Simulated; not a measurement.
The system is LaSi3Ir.

```
Ir La Si
1.0
    -2.13900    2.13900    4.91500
     2.13900   -2.13900    4.91500
     2.13900    2.13900   -4.91500
Ir La Si
1 1 3
Cartesian
  0.0000 0.0000 6.4416
  0.0000 0.0000 0.0000
  0.0000 0.0000 4.0421
  2.1390 0.0000 2.5705
  0.0000 2.1390 2.5705
```

Base run:

- Program: an electronic-structure code
- Functional: BLYP
- Potentials or basis: built-in PAW
- Cutoff: 420 eV (not typed: the program's choice for these potentials)
- k mesh: 9 × 9 × 9
- Occupations: fermi-dirac, width 0.05 eV
- Spin: no spin polarisation

Its results: band gap on the k mesh none (metal or under the smearing width); pressure 9.1 GPa; largest force 0.429 eV/Å.

Task: The run is repeated on the same cell with these changes: functional from BLYP to r2SCAN; cutoff from 420 eV (not typed: the program's choice for these potentials) to 500 eV (not typed: the program's choice for these potentials). What comes out?

Result: Band gap on the k mesh none (metal or under the smearing width); pressure 1.2 GPa; largest force 0.294 eV/Å.

Caveats: spin-orbit coupling is left out, which moves the levels of the heavy elements; the PAW data sets come from PBE, with cores solved anew for the run's functional, which leaves a small shift of forces and pressure; the magnetic or orbital state may not be the lowest (some runs).

Wall time of the runs with 5 atoms in the input: BLYP band structure, 11 s; r2SCAN band structure, 18 s. They ran on 2 threads of Intel Xeon 6975P-C (Granite Rapids). The times give a sense of scale, and aren't a controlled comparison. The hosts were shared with other jobs. The program was a development build.
